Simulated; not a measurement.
# Cu: a single-point run

The task is a single-point run on Cu.

Computed with an electronic-structure code (DFT, PBE, all-electron LAPW, scalar-relativistic, unless a step's input says otherwise).

### 1 The system as given

It takes space group Fm-3m (No. 225, cubic). The conventional cell has a = 3.615 Å, b = 3.615 Å, c = 3.615 Å, α = 90.00°, β = 90.00°, γ = 90.00°. Cu (site symmetry m-3m) has 12 Cu at 2.56 Å as nearest neighbours.

Coordinates:

```cif
data_structure
_symmetry_space_group_name_H-M 'Fm-3m'
_symmetry_Int_Tables_number 225
_cell_length_a 3.6150
_cell_length_b 3.6150
_cell_length_c 3.6150
_cell_angle_alpha 90.000
_cell_angle_beta 90.000
_cell_angle_gamma 90.000
_cell_volume 47.24
loop_
_atom_site_label
_atom_site_type_symbol
_atom_site_symmetry_multiplicity
_atom_site_Wyckoff_symbol
_atom_site_fract_x
_atom_site_fract_y
_atom_site_fract_z
_atom_site_occupancy
Cu1 Cu 4 a 0.00000 0.00000 0.00000 1
```

### 2 The calculation

The input, input.yaml:

```yaml
crystal:
  lattice:
    - [0.0, 1.8075, 1.8075]
    - [1.8075, 0.0, 1.8075]
    - [1.8075, 1.8075, 0.0]
  atoms:
    - { symbol: Cu, position: [0.0, 0.0, 0.0] }
kpoints:
  mp_grid: { grid: [19, 19, 19] }
  band_path:
    path:
      - [0.0, 0.0, 0.0]
      - [0.5, 0.0, 0.5]
      - [0.625, 0.25, 0.625]
      - [0.375, 0.375, 0.75]
      - [0.0, 0.0, 0.0]
      - [0.5, 0.5, 0.5]
      - [0.5, 0.25, 0.75]
      - [0.5, 0.0, 0.5]
    npoints: 14
scf:
  occupations: { method: fermi_dirac, width: 0.08 }
  max_iter: 50
hamiltonian:
  xc: pbe
  pseudopotentials: { kind: all_electron, lapw: { basis_error: 0.00025 } }
output:
  forces: true
  stress: true
  eigenvalues: true
  populations: true
ENCUT: 400
```

On the command line:

```bash
> dft run input.yaml --threads 1 --pin off --max-ram 2048MiB --backend cpu --events-out ev --progress --plain --runs-dir out
```

Output:

```text
Error: YAML parse error: error: line 32 column 1: unknown field `ENCUT`, expected one of crystal, accuracy, basis, kpoints, hamiltonian, magnetization, projection, total_charge, correlation, batch, efield, external_charges, scf, relax, neb, saddle, md, ramp, phonons, dielectric, real_time, elastic, magnetic_configurations, gw, evaluate, workflow, output, checkpoint, execution
  --> <input>:32:1
   |
30 |   eigenvalues: true
31 |   populations: true
32 | ENCUT: 400
   | ^ unknown field `ENCUT`, expected one of crystal, accuracy, basis, kpoints, hamiltonian, magnetization, projection, total_charge, correlation, batch, efield, external_charges, scf, relax, neb, saddle, md, ramp, phonons, dielectric, real_time, elastic, magnetic_configurations, gw, evaluate, workflow, output, checkpoint, execution
```

It took 0.02 s on 1 thread of Intel Xeon Platinum 8259CL at 2.50GHz (Skylake/Cascade Lake), shared host.

### 3 Reading the log

The run ended at the input check. Its message: «line 32 column 1: unknown field `ENCUT`, expected one of crystal, accuracy, basis, kpoints, hamiltonian, magnetization, ...»

In the input, ENCUT is 400. The input holds a keyword that this program doesn't have at that place; such names come from other codes or other sections.

What to do: delete ENCUT.

### 4 Second try

Besides the cure, the input differs in scf.max_iter, output requests.

input.yaml, as its differences from that of step 2:

```diff
@@ -22,3 +22,2 @@
   occupations: { method: fermi_dirac, width: 0.08 }
-  max_iter: 50
 hamiltonian:
@@ -31,2 +30,2 @@
   populations: true
-ENCUT: 400
+  dos: { projected: true, de: 0.2, e_range: [-14, 8] }
```

On the command line:

```bash
> dft run input.yaml --threads 1 --pin off --max-ram 2048MiB --backend cpu --events-out ev --progress --plain --runs-dir out
```

Excerpt of the output:

```text
[...]
Basis set: ecut = 340.54601620833574 eV, 169 PW (Γ), exchange–correlation at level 2
[...]
k-points: 220 of 6859
[...]
SCF iter   1: F=—  HF=-45035.176479 eV  |F-HF|=—  |Δ(HF+E_count)|=         —  Δρ=4.51e-2  dr2=1.12e-1  ethr=5.87e-4  ⟨swp⟩=2.6  Hψ=22003  notcnv=0
preconditioner: auto → none  [metal: Δε(μ)=0.032 eV  Ē_g=15.914 eV  σ=0.080 eV  W_gap=0.10  n_scr=0 (ndim 8)  ℏωp=35.8 eV  f_vac=0.000  D(μ)=0.41/eV (n_scr^D=0)]
SCF iter   2: F=—  HF=-45035.996935 eV  |F-HF|=—  |Δ(HF+E_count)|=   8.20e-1  Δρ=2.73e-2  dr2=4.24e-2  ethr=5.87e-4  ⟨swp⟩=3.0  Hψ=10304  notcnv=0
[...]
SCF iter   6: F=—  HF=-45034.293880 eV  |F-HF|=—  |Δ(HF+E_count)|=   1.52e-4  Δρ=1.91e-5  dr2=2.83e-8  ethr=1.62e-7  ⟨swp⟩=2.0  Hψ=8284  notcnv=0
SCF iter   7: F=-45034.293880 eV  HF=-45034.293880 eV  |F-HF|=2.70e-8  |Δ(HF+E_count)|=   6.88e-8  Δρ=3.68e-6  dr2=1.03e-9  ethr=1.49e-10  ⟨swp⟩=3.0  Hψ=9144  notcnv=0
[...]
SCF converged after 7 iterations
Free energy (F): -45034.293880 eV
[...]
E sigma→0 (E₀):  -45034.290235 eV
[...]
Fermi energy:    16.656162 eV
[...]
  P = ⅓ Tr σ = 1.6909 GPa (16.909 kbar)
[...]
```

Run time: 33 s. Hardware: 1 thread of Intel Xeon Platinum 8259CL at 2.50GHz (Skylake/Cascade Lake), shared host.

### 5 Summary of results

```
       quantity                                      value
      first try                                    refused
          cause  a key that the program doesn't have there
     second try                    converged, 7 SCF cycles
   total energy                             -45034.2939 eV
       pressure                                   1.69 GPa
gap on the mesh                  none (metal on this mesh)
  largest force                                 0.000 eV/Å
```

The mended input goes through in 7 SCF cycles.
